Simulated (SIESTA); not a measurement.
**NbRh under changes of volume**

One of the cells (15.383 Å³/atom); the others are scaled copies at fixed shape and fractional positions:

```
Rh Nb
1.0
     2.84200    0.00000    0.00000
     0.00000    2.84200    0.00000
     0.00000    0.00000    3.80900
Rh Nb
1 1
Cartesian
  1.4210 1.4210 1.9045
  0.0000 0.0000 0.0000
```

| Property | Result |
| --- | --- |
| Program | SIESTA 5.4.2 |
| Functional | LDA |
| Potentials or basis | PseudoDojo 0.4 standard (LDA files) |
| Basis | DZP (energy shift 0.003 Ry; two zetas on semicore shells) |
| Grid cutoff | 800 Ry |
| Energy shift | 0.003 Ry |
| k mesh | 9 × 9 × 7 |
| Occupations | fermi-dirac, width 0.05 eV |
| Spin | no spin polarisation |

```csv
volume (Å³/atom),energy over the lowest point (meV/atom),pressure (GPa)
14.460,?,?
14.767,9.81,8.2
15.075,0.00,2.3
15.383,0.83,-3.0
15.690,11.25,-7.6
15.998,30.12,-11.9
16.306,56.68,-15.6
```

Question: What does the run at 14.460 Å³/atom give?

Answer: Energy over the lowest point 31.53 meV/atom; pressure 14.6 GPa.

Worked out: A Birch-Murnaghan fit of order 3 (a polynomial in V^(-2/3)) to the other rows has its minimum at 15.20 Å³/atom with B0 = V·E''(V) = 262 GPa and B' = 4.6 at fixed shape and positions, which overstates the stiffness. It gives 31.51 meV/atom at 14.460 Å³/atom, against the run's 31.53, and -dE/dV = 14.7 GPa, against 14.6.

Energies are extrapolated to zero smearing.

Caveats: the basis of atomic orbitals isn't converged, which shifts pressures, moduli and gaps.

Run times: 7 timed runs behind this (LDA single point; inputs of 2 atoms) needed 52 to 64 s of wall time each (median 59 s), on one thread of AMD EPYC 9R45 (Zen 5). Launch command of the longest: `siesta < NbRh.fdf > NbRh.out 2>&1`. The hosts were shared with other jobs.
